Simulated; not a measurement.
Input and command of a calculation (plane waves; scalar-relativistic PAW potentials unless the input names others):

```yaml
crystal:
  lattice:
    - [10.2, 0.0, 0.0]
    - [0.0, 9.3, 0.0]
    - [0.0, 0.0, 4.6094311773]
  atoms:
    - { symbol: Hg, position: [0.4435118728, 0.5, 0.0], spin: 0.5 }
    - { symbol: Te, position: [0.5564881272, 0.5, 0.5], spin: 0.5 }
basis:
  ecutwfc: 500
kpoints:
  mp_grid: { grid: [0, 1, 14] }
hamiltonian:
  xc: r2scan
scf:
  occupations: { method: gaussian, width: 0.05 }
  max_iter: 100
output:
  forces: true
  eigenvalues: true
  stress: true
magnetization:
  spin_polarized: true
relax:
  adjacent_minimum: "off"
  f_tol: 0.01
  max_steps: 45
  cell: { fix: [a, b, alpha, beta, gamma], stress_tol: 0.03 }
```

```bash
dft run input.yaml --threads 2 --pin off --max-ram 5120MiB --backend cpu --events-out ev --progress --plain --runs-dir out
```

Problem. Will this input run?

Solution. The program refuses it, because of a mesh with a zero (kpoints.mp_grid.grid: [1, 1, 14] → [0, 1, 14]). With the sound run's settings it is accepted.

Abridged log:
```
Error: invalid value for `kpoints.mp_grid.grid`: each dimension must be in 1..=255
```